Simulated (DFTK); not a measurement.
TaC under changes of volume

One of the cells (10.985 Å³/atom); the others are scaled copies at fixed shape and fractional positions:

```
Ta C
1.0
     0.00000    2.22300    2.22300
     2.22300    0.00000    2.22300
     2.22300    2.22300    0.00000
Ta C
1 1
Direct
  0.00000 0.00000 0.00000
  0.50000 0.50000 0.50000
```

| Quantity | Value |
| --- | --- |
| Program | DFTK 0.8.2 |
| Functional | PBE |
| Potentials or basis | dojo.nc.sr.pbe.v0_4_1.standard.upf (PBE) |
| Cutoff | 1116 eV |
| k mesh | 10 × 10 × 10 |
| Occupations | fermi-dirac, width 0.05 eV |
| Spin | no spin polarisation |

```csv
volume (Å³/atom),energy over the lowest point (meV/atom),pressure (GPa)
10.326,78.77,31.0
10.546,42.48,22.0
10.766,18.01,13.8
10.985,4.19,6.4
11.205,0.00,-0.3
11.425,4.49,-6.3
11.645,?,?
```

Problem. What does the run at 11.645 Å³/atom give?

Solution. Energy over the lowest point 16.83 meV/atom; pressure -11.7 GPa.

Worked out: A Birch-Murnaghan fit of order 3 (a polynomial in V^(-2/3)) to the other rows has its minimum at 11.20 Å³/atom with B0 = V·E''(V) = 324 GPa and B' = 4.1. It gives 16.90 meV/atom at 11.645 Å³/atom, against the run's 16.83, and -dE/dV = -11.7 GPa, against -11.7.

Energies are extrapolated to zero smearing.

Run times: 7 timed runs behind this (PBE single point; inputs of 2 atoms) took 27 to 33 s of wall time each (median 32 s), on one thread of AMD EPYC 9R14 (Zen 4). Launch command: `julia --threads=1 run.jl`. The hosts were shared, so the times are rough.
